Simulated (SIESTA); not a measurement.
TiNi:

```
Ni Ti
1.0
     2.98807    0.00000    0.00000
     0.00000    2.98807    0.00000
     0.00000    0.00000    2.98807
Ni Ti
1 1
Direct
  0.00000 0.00000 0.00000
  0.50000 0.50000 0.50000
```

The cell comes from a database or a generator and needn't be the stable form of this composition.

| Quantity | Value |
| --- | --- |
| Program | SIESTA 5.4.2 |
| Task | single point |
| Functional | PBE |
| Potentials or basis | PseudoDojo 0.4 standard (PBE files) |
| Basis | DZP (energy shift 0.002 Ry) |
| Grid cutoff | 800 Ry |
| Energy shift | 0.002 Ry |
| k mesh | 9 × 9 × 9 |
| Occupations | fermi-dirac, width 0.05 eV |
| Spin | collinear spin, ferromagnetic start |
| Starting moments | [1.0, 1.0] μB |

On this cell: pressure 3.2 GPa; largest force zero by symmetry; net moment 0.00 μB per cell; band gap on the k mesh none (metal or under the smearing width).

The same run follows on a disturbed copy (atoms moved at random, drawn with an rms of 0.05 Å):

```xyz
2
Lattice="2.9881 0.0000 0.0000 0.0000 2.9881 0.0000 0.0000 0.0000 2.9881" Properties=species:S:1:pos:R:3 pbc="T T T"
Ni   -0.0564    0.0038   -0.0399
Ti    1.4996    1.4795    1.5226
```

What changes?

The energy (extrapolated to zero smearing) moves by +10.3 meV/atom; pressure 3.6 GPa; largest force 0.432 eV/Å; net moment 0.00 μB per cell; band gap on the k mesh none (metal or under the smearing width).

Forces on the atoms (eV/Å):
```
Ni   0.286 -0.079  0.313
Ti  -0.286  0.078 -0.314
```

Stress tensor (GPa, compression positive):
```
 3.52 -0.02  0.15
-0.02  3.73  0.03
 0.15  0.03  3.53
```

Caveats: semicore shells carry a single zeta, which can move pressures by several GPa and volumes by a few percent; the basis of atomic orbitals isn't converged, which shifts pressures, moduli and gaps.

Time and hardware: two timed runs behind this (PBE single point; inputs of 2 atoms) needed 5.3 min of wall time each, on one thread of Arm Neoverse V1. Launch command: `siesta < TiNi.fdf > TiNi.out 2>&1`. The hosts were shared, so the times are rough.
